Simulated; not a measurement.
## Sensitivity of the gradients in ScBiO3 to the input

Cell: a Materials Project structure (computed, not necessarily an observed phase), taken as it stands.

Space group Cc (No. 9); a = 9.9810, b = 5.8942, c = 10.1495 Å, β = 108.92°.

| site | Wyckoff | site symmetry | x | y | z |
| --- | --- | --- | --- | --- | --- |
| Sc1 | 4a | 1 | 0.7406 | 0.2453 | 0.5010 |
| Sc2 | 4a | 1 | 0.4920 | 0.7485 | 0.2506 |
| Bi5 | 4a | 1 | 0.3600 | 0.3194 | 0.3667 |
| Bi7 | 4a | 1 | 0.6294 | 0.6838 | 0.6328 |
| O9 | 4a | 1 | 0.6524 | 0.9595 | 0.3702 |
| O10 | 4a | 1 | 0.8374 | 0.0190 | 0.6644 |
| O11 | 4a | 1 | 0.5704 | 0.3142 | 0.5819 |
| O12 | 4a | 1 | 0.4116 | 0.6861 | 0.4212 |
| O13 | 4a | 1 | 0.1332 | 0.0386 | 0.8351 |
| O14 | 4a | 1 | 0.3343 | 0.9754 | 0.1381 |

One atom of each set is listed; the run and its k-mesh use a cell of 20 atoms with edges of 5.80, 5.80, 10.15 Å.

Reference run. Computed with an electronic-structure code: DFT, PBE, plane waves and PAW, scalar-relativistic, 420 eV cutoff, Γ-centred 5×5×3 k-points, Fermi–Dirac smearing 0.02 eV.

(1) The input is changed as follows: `hamiltonian.hubbard`: not typed → {sites: [{species: Sc, l: d, u_eff: 4.0}], double_counting: fll}; `scf.n_extra_bands`: not typed → 16; `basis.ecutwfc`: not typed → 36.7 Ry. What happens to V_zz (10²¹ V/m²) and η?

Results:

(1) 

| site | V_zz reference | η reference | V_zz changed | η changed |
| --- | --- | --- | --- | --- |
| Sc1 | 3.01 | 0.44 | 3.03 | 0.41 |
| Sc2 | -1.98 | 0.16 | -1.98 | 0.16 |
| Bi5 | -35.3 | 0.22 | -36.1 | 0.23 |
| Bi7 | -31.4 | 0.32 | -32.3 | 0.33 |
| O9 | 5.02 | 0.24 | 5.14 | 0.25 |
| O10 | 4.47 | 0.21 | 4.60 | 0.06 |
| O11 | 4.00 | 0.16 | 4.07 | 0.09 |
| O12 | 4.32 | 0.10 | 4.42 | 0.02 |
| O13 | 4.33 | 0.33 | 4.45 | 0.19 |
| O14 | 5.14 | 0.29 | 5.28 | 0.29 |

The largest change of V_zz is on Bi7, from -31.4 to -32.3. In per cent, |V_zz| changes by 0 on Sc, +2 to +3 on Bi, +2 to +3 on O (all sites that start above 0.5). SCF iterations: 8 and 11.

On the reference run: Spin–orbit coupling is left out, which by the program's warning shifts gradients at and beside heavy atoms such as Bi by some per cent, and by up to a factor of two.

Cost: of two timed runs behind this (inputs of 20 atoms), the shorter took 2.2 min of wall time and the longer 3.5 min, on one thread of Arm Neoverse V1. Launch command: `dft run input.yaml --threads 1 --pin off --max-ram 3072MiB --backend cpu --events-out ev --progress --plain --runs-dir out`. The hosts were shared, so the times are rough. The program was a development build.
